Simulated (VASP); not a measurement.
# CdI2: band structure with LDA

The system is CdI2.

```
I Cd
1.0
     4.24400    0.00000    0.00000
    -2.12200    3.67541    0.00000
     0.00000    0.00000    6.85900
I Cd
2 1
Direct
  0.66667 0.33333 0.75080
  0.33333 0.66667 0.24920
  0.00000 0.00000 0.00000
```

```
Program                : VASP 6.6.1
Task                   : band structure
Functional             : LDA
Potentials or basis    : VASP PAW LDA potentials, release 64 (I, Cd)
Cutoff                 : 520 eV
k mesh                 : 8 × 8 × 4
Occupations            : gaussian, width 0.02 eV
Spin                   : no spin polarisation
Ladder                 : free
Further INCAR settings : ALGO = Normal; EDIFF = 1e-07; NBANDS = 20
```

- Band gap on the k mesh: 2.21 eV, indirect (least direct gap 2.37 eV)
- Band gap along the path: 2.22 eV, indirect (least direct gap 2.37 eV)

Levels at the corners of the path, in eV from the valence-band top:
```
point  band 10  band 11  band 12  band 13  band 14  band 15  band 16  band 17
    Γ    -0.31    -0.15    -0.15    -0.12     2.24     4.27     6.20     6.20
    M    -2.02    -1.55    -0.73    -0.12     2.53     4.82     5.77     6.39
    M    -2.02    -1.55    -0.73    -0.12     2.53     4.82     5.77     6.39
    K    -2.21    -1.97    -1.12    -1.12     2.54     6.92     6.92     7.23
    K    -2.21    -1.97    -1.12    -1.12     2.54     6.92     6.92     7.23
    Γ    -0.31    -0.15    -0.15    -0.12     2.24     4.27     6.20     6.20
    Γ    -0.31    -0.15    -0.15    -0.12     2.24     4.27     6.20     6.20
    A    -0.43    -0.43     0.00     0.00     3.44     4.29     5.99     5.99
    A    -0.43    -0.43     0.00     0.00     3.44     4.29     5.99     5.99
    L    -1.34    -1.23    -0.50    -0.45     2.22     4.75     5.67     6.52
    L    -1.34    -1.23    -0.50    -0.45     2.22     4.75     5.67     6.52
    H    -2.71    -2.34    -0.26    -0.26     3.35     5.37     5.37     6.89
    H    -2.71    -2.34    -0.26    -0.26     3.35     5.37     5.37     6.89
    A    -0.43    -0.43     0.00     0.00     3.44     4.29     5.99     5.99
    L    -1.34    -1.23    -0.50    -0.45     2.22     4.75     5.67     6.52
    M    -2.02    -1.55    -0.73    -0.12     2.53     4.82     5.77     6.39
    K    -2.21    -1.97    -1.12    -1.12     2.54     6.92     6.92     7.23
    H    -2.71    -2.34    -0.26    -0.26     3.35     5.37     5.37     6.89
```

It took 2.9 min on 1 thread of Intel(R) Xeon(R) Platinum 8488C (Sapphire Rapids), on a shared host, peak memory 0.38 GiB.

Caveat: the log is that of the step along the path at fixed density, whose energy, stress, charges and moments have no meaning; spin-orbit coupling is left out, which moves the levels of the heavy elements.
